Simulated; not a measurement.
# HgO (Fm-3m), clamped-ion strain scan

Method: DFT PBE+D3(BJ), scalar-relativistic, plane waves, PAW. The runs took a 420 eV cutoff, a Γ-centred 16×16×16 mesh and Gaussian smearing (0.15 eV). Spin–orbit coupling is left out, which can shift energies with elements as heavy as these. No spin polarisation. Energies are free energies at this smearing, counted from the undisturbed cell; pressure is positive in compression.

The starting cell (as given, not relaxed at this level; it stands at -3.7 GPa; this rock-salt form isn't the usual structure):

```xyz
2
Lattice="0.0000 2.4669 2.4669 2.4669 0.0000 2.4669 2.4669 2.4669 0.0000" Properties=species:S:1:pos:R:3 pbc="T T T"
Hg    0.0000    0.0000    0.0000
O     2.4669    2.4669    2.4669
```

The cell is strained by ε times the Voigt pattern (1, 1, 0, 0, 0, 0) (xx, yy, zz, yz, xz, xy; engineering shear) with fractional coordinates fixed. The cell is metallic on the mesh throughout.

```
      ε  ΔE (meV/atom)
-0.0600           50.4
-0.0300           -0.8
 0.0000            0.0
 0.0150           14.4
 0.0450           63.4
```

Task: Predict the pressure (GPa) at each point.

Result:
```csv
ε,pressure (GPa)
-0.0600,14.6
-0.0300,3.8
0.0000,-3.7
0.0150,-6.5
0.0450,-10.6
```

Time and hardware: 5 of the runs behind this (PBE+D3(BJ) single point; inputs of 2 atoms) took 2.4 to 6 s of wall time each (median 5.2 s), on one thread (processor not recorded). The program was a development build.
